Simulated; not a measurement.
A plane-wave DFT run (scalar-relativistic PAW potentials unless the input names others): input and command.

```yaml
crystal:
  lattice:
    - [4.9476804886, 0.0, 0.0]
    - [0.0, 4.9476804886, 0.0]
    - [0.0, 0.0, 4.9476804886]
  atoms:
    - { symbol: Ca, position: [0.5, 0.5, 0.0] }
    - { symbol: Ca, position: [0.5, 0.0, 0.5] }
    - { symbol: Ca, position: [0.0, 0.5, 0.5] }
    - { symbol: Tl, position: [0.0, 0.0, 0.0] }
    - { symbol: "N", position: [0.5, 0.5, 0.5] }
basis:
  ecutwfc: 420
kpoints:
  mp_grid: { grid: [8, 8, 8] }
hamiltonian:
  xc: pbe
scf:
  occupations: { method: gaussian, width: 0.1 }
  convergence: { dr2_threshold: 1.0e-14 }
  max_iter: 75
output:
  forces: true
  eigenvalues: true
  stress: true
```

```bash
dft run input.yaml --threads 4 --pin off --max-ram 9216MiB --backend cpu --events-out ev --progress --plain --runs-dir out
```

Abridged log:
```
Basis set: ecut = 420 eV, 2373 PW (Γ), exchange–correlation on 72×72×72 points (8 copies of the dense FFT grid, shifted against one another)
Bands: 29, of which v1, the nominal top of the filled ones, is band 24 counted from 1 (23 counted from 0)
Symmetry: 48 space group operations
k-points: 35 of 512
SCF iter   1: F=—  HF=-17281.906479 eV  |F-HF|=—  |Δ(HF+E_count)|=         —  Δρ=1.24e-3  dr2=3.01e-3  ethr=1.77e-3  ⟨swp⟩=7.6  Hψ=4738  notcnv=0
SCF iter   2: F=—  HF=-17281.907395 eV  |F-HF|=—  |Δ(HF+E_count)|=   9.16e-4  Δρ=7.49e-4  dr2=7.68e-4  ethr=6.28e-6  ⟨swp⟩=3.1  Hψ=2212  notcnv=0
SCF iter   3: F=—  HF=-17281.907626 eV  |F-HF|=—  |Δ(HF+E_count)|=   2.31e-4  Δρ=7.14e-4  dr2=8.82e-4  ethr=1.60e-6  ⟨swp⟩=2.0  Hψ=1432  notcnv=0
SCF iter   4: F=—  HF=-17281.907513 eV  |F-HF|=—  |Δ(HF+E_count)|=   1.13e-4  Δρ=1.63e-4  dr2=4.03e-5  ethr=1.60e-6  ⟨swp⟩=2.0  Hψ=1406  notcnv=0
SCF iter   5: F=—  HF=-17281.907786 eV  |F-HF|=—  |Δ(HF+E_count)|=   2.73e-4  Δρ=4.19e-5  dr2=3.08e-6  ethr=8.39e-8  ⟨swp⟩=2.0  Hψ=1319  notcnv=0
SCF iter   6: F=—  HF=-17281.907783 eV  |F-HF|=—  |Δ(HF+E_count)|=   2.89e-6  Δρ=6.21e-6  dr2=7.65e-8  ethr=6.42e-9  ⟨swp⟩=2.0  Hψ=1442  notcnv=0
SCF iter   7: F=—  HF=-17281.907783 eV  |F-HF|=—  |Δ(HF+E_count)|=   1.13e-8  Δρ=1.53e-6  dr2=3.36e-9  ethr=1.59e-10  ⟨swp⟩=2.3  Hψ=1655  notcnv=0
SCF iter   8: F=—  HF=-17281.907783 eV  |F-HF|=—  |Δ(HF+E_count)|=  1.53e-10  Δρ=2.24e-7  dr2=7.24e-11  ethr=6.99e-12  ⟨swp⟩=2.1  Hψ=1490  notcnv=0
SCF iter   9: F=—  HF=-17281.907783 eV  |F-HF|=—  |Δ(HF+E_count)|=  3.64e-12  Δρ=5.48e-8  dr2=4.04e-12  ethr=1.51e-13 (applied; sched 1.00e-12)  ⟨swp⟩=2.0  Hψ=1457  notcnv=0
SCF iter  10: F=—  HF=-17281.907783 eV  |F-HF|=—  |Δ(HF+E_count)|=  7.28e-12  Δρ=7.91e-9  dr2=9.66e-14  ethr=8.41e-15 (applied; sched 1.00e-12)  ⟨swp⟩=2.0  Hψ=1420  notcnv=0  defer=6
SCF iter  11: F=-17281.907783 eV  HF=-17281.907783 eV  |F-HF|=7.28e-12  |Δ(HF+E_count)|=  7.28e-12  Δρ=1.09e-9  dr2=8.27e-16  ethr=1.00e-12  ⟨swp⟩=4.6  Hψ=3001  notcnv=0
SCF 1 converged in 11 iterations: F = -17281.907783 eV  dr2 = 8.27e-16
SCF converged after 11 iterations
Free energy (F): -17281.907783 eV
Harris-Foulkes:  -17281.907783 eV  (|F-HF|=7.28e-12)
Internal energy: -17281.886740 eV  (E = F + TS)
E sigma→0 (E₀):  -17281.897261 eV
Entropy (-TS):   -0.021043 eV (-4.209 meV/atom)
Fermi energy:    8.132583 eV
--- Forces (eV/Å), atoms counted from 1 ---
  atom   1  Ca     0.00000000     0.00000000     0.00000000
  atom   2  Ca     0.00000000     0.00000000     0.00000000
  atom   3  Ca     0.00000000     0.00000000     0.00000000
  atom   4  Tl     0.00000000     0.00000000     0.00000000
  atom   5  N      0.00000000     0.00000000     0.00000000
--- Stress (GPa, compression-positive) ---
       -0.003264       0.000000       0.000000
        0.000000      -0.003264       0.000000
        0.000000       0.000000      -0.003264
  P = ⅓ Tr σ = -0.0033 GPa (-0.033 kbar)
```

One setting here is needlessly strict: a threshold far tighter than needed (scf.convergence.dr2_threshold: not typed → 1e-14). It leaves the result as it was and can only cost iterations: the run converged in 11 SCF iterations with an energy at zero smearing within 0.01 meV/atom of the reference's, pressure 0.00 GPa, largest force 0.000 eV/Å, no gap on the mesh. A reference run on usual settings, whose relaxation ended at this geometry, converged, and the end of its own relaxation has pressure 0.00 GPa, largest force 0.000 eV/Å, no gap on the mesh.

Time: 2.4 s on 4 threads of Arm Neoverse V1 (shared host), peak memory 0.45 GiB.